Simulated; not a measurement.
Perturbing WO3

Base: a computed structure from the Materials Project (it need not be an observed phase), ions relaxed with PBE at fixed cell.

```
W O
1.0
     5.23658    0.00000    0.00000
     0.00000    5.23658    0.00000
     0.00000    0.00000    7.89916
W O
4 12
Direct
  0.00000 0.50000 0.21609
  0.00000 0.50000 0.71609
  0.50000 0.00000 0.28391
  0.50000 0.00000 0.78391
  0.29825 0.29825 0.75000
  0.79825 0.79825 0.25000
  0.29825 0.70175 0.25000
  0.20175 0.20175 0.25000
  0.79825 0.20175 0.75000
  0.70175 0.70175 0.75000
  0.20175 0.79825 0.75000
  0.70175 0.29825 0.25000
  0.00000 0.50000 0.99378
  0.50000 0.00000 0.50622
  0.00000 0.50000 0.49378
  0.50000 0.00000 0.00622
```

Atom numbers follow the list; atoms alike are taken as one site, whose name carries the number of the first.

Computed with an electronic-structure code: DFT, PBE, plane waves and PAW, scalar-relativistic, 420 eV cutoff, Γ-centred 4×4×3 k-points, Fermi–Dirac smearing 0.02 eV.

Q: Variant: z stretched by 4 %, ions at fixed fractional positions. What happens to the gradients (10²¹ V/m²)?

A: 

| site | atoms | V_zz base | η base | V_zz variant | η variant |
| --- | --- | --- | --- | --- | --- |
| W | 1, 2, 3, 4 | 17.51 | 0.00 | 31.1 | 0.00 |
| O5 | 5, 6, 7, 8, 9, … | 4.57 | 0.47 | 4.58 | 0.32 |
| O13 | 13, 14, 15, 16 | 1.71 | 0.00 | 3.28 | 0.00 |

The largest change of V_zz is on W, from 17.51 to 31.1. In per cent, |V_zz| changes by +78 on W, 0 to +92 on O (all sites that start above 0.5). Where |V_zz| stays above 0.1, η moves most on O5, from 0.47 to 0.32.

Without spin–orbit coupling the gradients at and beside W can be off by some per cent, at some sites by more.
For the variant: At this changed cell the PBE pressure is -5 GPa. The atoms aren't relaxed in the changed cell (largest force 2.2 eV/Å).

Run times: of two timed runs behind this (inputs of 16 atoms), the shorter needed 35 s of wall time and the longer 72 s, on one thread of Arm Neoverse N1. Launch command: `dft run input.yaml --threads 1 --pin off --max-ram 3072MiB --backend cpu --events-out ev --progress --plain --runs-dir out`. The hosts were shared, so the times are rough. The program was a development build.
